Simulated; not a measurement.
# How much do the gradients of TeH6O6 depend on the method?

Cell: a computed structure from the Materials Project (it need not be an observed phase), taken as it stands.

```cif
data_structure
_symmetry_space_group_name_H-M 'P 1'
_symmetry_Int_Tables_number 1
_cell_length_a 5.4548
_cell_length_b 5.5298
_cell_length_c 5.7266
_cell_angle_alpha 116.174
_cell_angle_beta 116.412
_cell_angle_gamma 91.154
_cell_volume 133.72
loop_
_atom_site_label
_atom_site_type_symbol
_atom_site_fract_x
_atom_site_fract_y
_atom_site_fract_z
_atom_site_occupancy
Te1 Te 0.99230 0.99578 0.99938 1
H2 H 0.39929 0.22321 0.00623 1
H3 H 0.81221 0.78141 0.45768 1
H4 H 0.76643 0.38068 0.97367 1
H5 H 0.58158 0.75052 0.97363 1
H6 H 0.16489 0.17287 0.53466 1
H7 H 0.21262 0.59984 0.99248 1
O8 O 0.19536 0.23088 0.92874 1
O9 O 0.72885 0.75787 0.57026 1
O10 O 0.73043 0.23246 0.01623 1
O11 O 0.78720 0.75870 0.06368 1
O12 O 0.24363 0.22370 0.43202 1
O13 O 0.25750 0.76436 0.97651 1
```

Sites (sets of like atoms) are named by element and the number of their first atom in this list.

First run. Method: Kohn–Sham DFT, PBE, plane waves and PAW, scalar-relativistic, 420 eV cutoff, Γ-centred 5×4×5 k-points, Fermi–Dirac smearing 0.02 eV.

```json
{"site": "Te", "atom": "1", "V_zz (10²¹ V/m²)": "-9.99", "η": "0.70"}
{"site": "H2", "atom": "2", "V_zz (10²¹ V/m²)": "2.87", "η": "0.15"}
{"site": "H3", "atom": "3", "V_zz (10²¹ V/m²)": "3.71", "η": "0.13"}
{"site": "H4", "atom": "4", "V_zz (10²¹ V/m²)": "3.41", "η": "0.15"}
{"site": "H5", "atom": "5", "V_zz (10²¹ V/m²)": "3.22", "η": "0.15"}
{"site": "H6", "atom": "6", "V_zz (10²¹ V/m²)": "3.63", "η": "0.12"}
{"site": "H7", "atom": "7", "V_zz (10²¹ V/m²)": "3.42", "η": "0.15"}
{"site": "O8", "atom": "8", "V_zz (10²¹ V/m²)": "-12.94", "η": "0.74"}
{"site": "O9", "atom": "9", "V_zz (10²¹ V/m²)": "-15.38", "η": "0.71"}
{"site": "O10", "atom": "10", "V_zz (10²¹ V/m²)": "-15.14", "η": "0.64"}
{"site": "O11", "atom": "11", "V_zz (10²¹ V/m²)": "-12.80", "η": "0.81"}
{"site": "O12", "atom": "12", "V_zz (10²¹ V/m²)": "-15.28", "η": "0.77"}
{"site": "O13", "atom": "13", "V_zz (10²¹ V/m²)": "-15.09", "η": "0.67"}
```

Second run. The same atoms and settings, except that the functional is r2SCAN and the cutoff is 500 eV.

(1) What does the second run give?

Results:

(1) 

```
site  atom    V_zz     η  change of V_zz
  Te     1  -10.15  0.65           -0.16
  H2     2    2.78  0.16           -0.09
  H3     3    3.62  0.14           -0.09
  H4     4    3.33  0.15           -0.08
  H5     5    3.12  0.15           -0.10
  H6     6    3.55  0.13           -0.08
  H7     7    3.33  0.15           -0.09
  O8     8  -13.25  0.74           -0.31
  O9     9  -15.71  0.71           -0.33
 O10    10  -15.43  0.65           -0.29
 O11    11  -13.11  0.81           -0.31
 O12    12  -15.59  0.77           -0.31
 O13    13  -15.37  0.68           -0.28
```

The largest change of V_zz is on O9, from -15.38 to -15.71. In per cent, |V_zz| changes by +2 on Te, -3 to -2 on H, +2 on O (all sites that start above 0.5).

Without spin–orbit coupling the gradients at and beside Te can be off by some per cent, at some sites by more.
For the first run: The largest force is 0.4 eV/Å, so the atoms aren't at the calculated equilibrium and relaxing them would move these values.
For the second run: At this cell the principal stresses reach 6 GPa in size with r2SCAN, which can matter for small gradients. The largest force is 0.8 eV/Å, so the atoms aren't at the calculated equilibrium and relaxing them would move these values.

Cost: of two timed runs behind this (inputs of 13 atoms), the shorter took 35 s of wall time and the longer 78 s, on one thread of Arm Neoverse V2. Launch command: `dft run input.yaml --threads 1 --pin off --max-ram 2560MiB --backend cpu --events-out ev --progress --plain --runs-dir out`. The hosts were shared, and the program was a development build.
